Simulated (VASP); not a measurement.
Here is a VASP 6.6.1 calculation.

POSCAR

```
WO3
1.0
    3.8062047500      0.0000000000      0.0000000000
    0.0000000000      3.8062047500      0.0000000000
    0.0000000000      0.0000000000      3.8062047500
W O
1 3
Direct
    0.0000000000      0.0000000000      0.0000000000
    0.5000000000      0.0000000000      0.0000000000
    0.0000000000      0.5000000000      0.0000000000
    0.0000000000      0.0000000000      0.5000000000
```

INCAR.step1

```
SYSTEM = WO3
ALGO = Normal
EDIFF = 1E-8
EDIFFG = -0.002
ENCUT = 600
IBRION = 2
ISIF = 3
ISMEAR = 0
LASPH = .True.
LCHARG = .False.
LREAL = .False.
LWAVE = .False.
NELM = 80
NSW = 40
PREC = Accurate
SIGMA = 0.02
```

The input INCAR.step2:

```
SYSTEM = WO3
ALGO = Normal
EDIFF = 1E-8
ENCUT = 600
IBRION = 8
ISIF = 2
ISMEAR = 0
LASPH = .True.
LCHARG = .False.
LREAL = .False.
LWAVE = .False.
NELM = 80
NSW = 1
PREC = Accurate
SIGMA = 0.02
```

The input KPOINTS:

```
k-points
0
Gamma
  5 5 5
  0 0 0
```

Potentials or basis: VASP PAW LDA potentials, release 64 (W_sv, O).

Command:

```bash
$ cat potpaw_LDA.64/W_sv/POTCAR potpaw_LDA.64/O/POTCAR > POTCAR
$ cp INCAR.step1 INCAR
$ mpirun -np 1 vasp_std > vasp.out
$ cp CONTCAR POSCAR
$ cp INCAR.step2 INCAR
$ mpirun -np 1 vasp_std > vasp.out
```

Question: Predict the highest phonon frequency at Γ, LO-TO splitting left out.

Answer: 594 cm⁻¹.

Question: Predict the most unstable mode.

Answer: 305i cm⁻¹.

Question: Estimate the space group after relaxing (to 0.05 Å).

Answer: Pm-3m (No. 221).

Question: What does it give for the relaxed cell?

Answer: a = 3.788 Å, b = 3.788 Å, c = 3.788 Å, α = 90.00°, β = 90.00°, γ = 90.00°.

Phonon frequencies in cm⁻¹ (negative: imaginary):
```
              q point                                   frequencies
(0.000, 0.000, 0.000)  -305 -305 -305 0 0 0 176 176 176 594 594 594
```

Caveat: some modes are imaginary. The run has no spin-orbit coupling, so splittings on W are missing.

The LDA phonon run behind this took 2.5 min (wall time) on one MPI rank of Intel Xeon Platinum 8375C (Ice Lake). The host was shared, so the time is rough.
